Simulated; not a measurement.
An input:

```yaml
crystal:
  lattice:
    - [2.6647980532, 0.0, 0.0]
    - [-1.3323990266, 2.30778281, 0.0]
    - [0.0, 0.0, 4.9467]
  atoms:
    - { symbol: Zn, position: [0.3333333333, 0.6666666667, 0.25] }
    - { symbol: Zn, position: [0.6666666667, 0.3333333333, 0.75] }
hamiltonian:
  xc: pbe
  pseudopotentials:
    kind: paw
    paw:
      Zn: "pseudopotentials/Zn.paw"
basis:
  ecutwfc: 420
  fft_grid_basis: typed
kpoints:
  mp_grid: { grid: [13, 13, 7], shift: [0, 0, 0] }
magnetization:
  spin_polarized: false
scf:
  occupations: { method: fermi_dirac, width: 0.1 }
relax:
  max_steps: 60
  f_tol: 0.01
  cell: {}
```

and its output:

```
Engine: dft, x86_64-unknown-linux-gnu
Pseudopotentials: kind: paw
Pseudopotential: Zn, paw, valence charge 12, recommended cutoff 420 eV (normal) 
Functional definition: PBE
  parameter kappa = 0.804
  parameter beta = 0.06672455060314922
  exchange = pbe_x(kappa = kappa, mu = beta*pi^2/3)
  correlation = pbe_c(beta = beta)
Crystal: 2 atoms, lattice volume = 30.421 Å³
Basis set: ecut = 420 eV, 611 PW (Γ), exchange–correlation on 36×36×72 points (8 copies of the dense FFT grid, shifted against one another)
Bands: 16, of which v1, the nominal top of the filled ones, is band 12 counted from 1 (11 counted from 0)
Symmetry: 24 space group operations
Space group: P63/mmc (ITA 194), of the structure as read, at distance tolerance 3.1e-5 Å
k-points: 84 of 1183
Non-local potential: Zn, projectors of the file, l = 0: 2, l = 1: 2, l = 2: 3, l = 3: 1
PAW form: soft (Blöchl's): semilocal exchange-correlation on the pseudo side does not see the compensation charge
PAW one-centre angular grid: Zn, 590 points (default); XC on 64 Gauss nodes
Initial density: superposition of atomic densities (neutral atoms: chi_scale 0, normalization atom), corrected by the library's trained network
Initial wavefunctions: pseudopotential atomic-orbital guess
Functional: x = pbe(κ = 0.804, μ = 0.2195149727645171), c = pbe(β = 0.06672455060314922)
SCF iter   1: F=—  HF=-6638.078717 eV  |F-HF|=—  |Δ(HF+E_count)|=         —  Δρ=9.86e-4  dr2=1.51e-4  ethr=1.77e-3  ⟨swp⟩=5.0  Hψ=6662  notcnv=0
SCF iter   2: F=—  HF=-6638.078955 eV  |F-HF|=—  |Δ(HF+E_count)|=   2.39e-4  Δρ=6.18e-4  dr2=6.66e-5  ethr=6.31e-7  ⟨swp⟩=2.6  Hψ=3168  notcnv=0
SCF iter   3: F=—  HF=-6638.078971 eV  |F-HF|=—  |Δ(HF+E_count)|=   1.50e-5  Δρ=3.15e-4  dr2=1.44e-5  ethr=2.77e-7  ⟨swp⟩=2.0  Hψ=2352  notcnv=0
SCF iter   4: F=—  HF=-6638.078983 eV  |F-HF|=—  |Δ(HF+E_count)|=   1.22e-5  Δρ=9.94e-5  dr2=1.73e-6  ethr=5.98e-8  ⟨swp⟩=2.6  Hψ=2351  notcnv=0
iter 5 did not close the SCF: its close was put off for the readings that it lacked (scf_convergence_deferred on its scf_iter line)
SCF iter   5: F=-6638.078982 eV  HF=-6638.078982 eV  |F-HF|=3.03e-8  |Δ(HF+E_count)|=   3.39e-7  Δρ=1.53e-5  dr2=3.03e-8  ethr=7.23e-9  ⟨swp⟩=2.0  Hψ=2304  notcnv=0
SCF iter   6: F=-6638.078982 eV  HF=-6638.078982 eV  |F-HF|=2.40e-8  |Δ(HF+E_count)|=   7.53e-9  Δρ=1.15e-5  dr2=2.11e-8  ethr=1.26e-10  ⟨swp⟩=2.6  Hψ=5226  notcnv=0
SCF 1 converged in 6 iterations: F = -6638.078982 eV  dr2 = 2.11e-8
relax step   1: F+E_penalty+E_count = -6638.07898232 eV  Δ(F+E_penalty+E_count) = +0.000e0 eV  max|allowed force component| = 1.573e-16 eV/Å  Δτ_max = 0.0000 Å  P = -0.393 GPa  Ω = 30.421 Å³  (6 SCF iters, dr2 threshold 1.00e-7 eV, accepted)
...
SCF iter   4: F=-6638.079465 eV  HF=-6638.079465 eV  |F-HF|=1.02e-9  |Δ(HF+E_count)|=   3.47e-7  Δρ=6.48e-6  dr2=5.00e-9  ethr=7.15e-10  ⟨swp⟩=3.6  Hψ=6074  notcnv=0
SCF 3 converged in 4 iterations: F = -6638.079465 eV  dr2 = 5.00e-9
relax step   3: F+E_penalty+E_count = -6638.07946508 eV  Δ(F+E_penalty+E_count) = -1.254e-4 eV  max|allowed force component| = 4.441e-16 eV/Å  Δτ_max = 0.0000 Å  P = +0.023 GPa  Ω = 30.309 Å³  energy of the carried Pulay correction = +6.235e-5 eV  (4 SCF iters, dr2 threshold 1.72e-7 eV, accepted)
Initial wavefunctions: pseudopotential atomic-orbital guess (no wavefunctions were taken with the density)
iter 1 solved again at ethr=5.91e-8 eV; its pass at ethr=3.10e-3 eV (dr2=1.42e-5 eV) is discarded
SCF iter   1: F=—  HF=-6638.079387 eV  |F-HF|=—  |Δ(HF+E_count)|=         —  Δρ=1.06e-4  dr2=8.44e-8  ethr=5.91e-8  ⟨swp⟩=3.1  Hψ=10796  notcnv=0
SCF iter   2: F=—  HF=-6638.079397 eV  |F-HF|=—  |Δ(HF+E_count)|=   9.76e-6  Δρ=5.44e-5  dr2=4.39e-8  ethr=3.51e-10  ⟨swp⟩=2.2  Hψ=2351  notcnv=0
SCF iter   3: F=—  HF=-6638.079400 eV  |F-HF|=—  |Δ(HF+E_count)|=   3.18e-6  Δρ=1.95e-5  dr2=9.48e-9  ethr=1.83e-10  ⟨swp⟩=2.0  Hψ=2217  notcnv=0
SCF iter   4: F=—  HF=-6638.079400 eV  |F-HF|=—  |Δ(HF+E_count)|=   4.34e-7  Δρ=2.16e-6  dr2=5.68e-11  ethr=3.95e-11  ⟨swp⟩=2.0  Hψ=2274  notcnv=0
SCF iter   5: F=-6638.079400 eV  HF=-6638.079400 eV  |F-HF|=1.64e-11  |Δ(HF+E_count)|=   5.95e-9  Δρ=1.15e-7  dr2=3.90e-13  ethr=1.00e-12  ⟨swp⟩=6.2  Hψ=6611  notcnv=0
SCF 4 converged in 5 iterations: F = -6638.079400 eV  dr2 = 3.90e-13
relax step   4: F+E_penalty+E_count = -6638.07940042 eV  Δ(F+E_penalty+E_count) = +6.466e-5 eV  max|allowed force component| = 4.441e-16 eV/Å  Δτ_max = 0.0000 Å  P = +0.023 GPa  Ω = 30.309 Å³  stress off target by 3.61e-2 GPa  SCF on the basis re-selected at this cell (its energy is not comparable with the rows above)  (5 SCF iters)
basis re-selected at this cell: Δ(F+E_penalty+E_count) = +6.466e-5 eV, ΔP = -0.000 GPa vs the last step (what re-selecting the basis moved, of the pressure what is left beyond the Pulay correction that the steps carried, after the strain that the cell walked since its last selection, with what the two solves' SCF thresholds leave and, on support functions, any second-order correction that the steps lacked; it is no measure of the basis error at this ecutwfc). This SCF's stress stands 3.61e-2 GPa from its target on what of the cell is left free (relax.cell.stress_tol is 5.00e-2 GPa) and its largest allowed force component is 4.44e-16 eV/Å (relax.f_tol is 1.00e-2 eV/Å): within both
SCF converged after 5 iterations
Free energy (F): -6638.079400 eV
Harris-Foulkes:  -6638.079400 eV  (|F-HF|=1.64e-11)
Internal energy: -6638.067680 eV  (E = F + TS)
E sigma→0 (E₀):  -6638.073540 eV
Entropy (-TS):   -0.011721 eV (-5.860 meV/atom)
Fermi energy:    10.978489 eV
--- Per-component energies (eV) ---
  E_band       = 98.520187
  E_kinetic    = 262.014419
  E_local      = -3070.178962  (includes V_loc(G=0)·N_el)
  E_nonlocal   = 1220.875008
  E_hartree    = 1287.138812
  E_xc         = -275.517653
  E_vxc        = -105.356374  (∫ρ·V_xc dr)
  E_paw        = -3649.385521  (= ΣΔE_a)
  E_vpaw       = -783.110769  (= ΣTr[D̂ρ^β])
  E_aug_tail   = -0.000754  (compensation charges beyond the density's cutoff)
  E_ewald      = -2413.013029
  E_smearing   = -0.011721  (= −TS)
  E_closure    = 0.000000  (closes the sum)
  Σ components = -6638.079400   (vs F -6638.079400, Δ=0.00e0)
--- Forces (eV/Å), atoms counted from 1 ---
  atom   1  Zn     0.00000000     0.00000000     0.00000000
  atom   2  Zn    -0.00000000    -0.00000000     0.00000000
  max |Σ_I F_I| component: 0.00e0 eV/Å
--- Stress (GPa, compression-positive) ---
        0.015861      -0.000000       0.000000
       -0.000000       0.015861       0.000000
        0.000000       0.000000       0.036098
  P = ⅓ Tr σ = 0.0226 GPa (0.226 kbar)
--- Relaxed structure (3 steps of the walk, 3 accepted, 1 SCFs on fresh bases) ---
  F+E_penalty+E_count = -6638.07940042 eV   max|allowed force component| = 4.441e-16 eV/Å   (the final SCF, on the basis selected at the relaxed cell)
  cell:  # Å, volume = 30.3086 Å³
    - [2.6556371459404517, 0.0, 0.0]
    - [-1.3278185729702259, 2.299849231618034, 0.0]
    - [0.0, 0.0, 4.962461075282157]
  atoms:
    - { symbol: Zn, position: [0.33333333333333337, 0.6666666666666667, 0.25] }
    - { symbol: Zn, position: [0.6666666666666667, 0.33333333333333337, 0.75] }
```

Timing: the PBE relaxation behind this (2 atoms in its input) took 8.9 s on one thread (processor not recorded). The program was a development build.
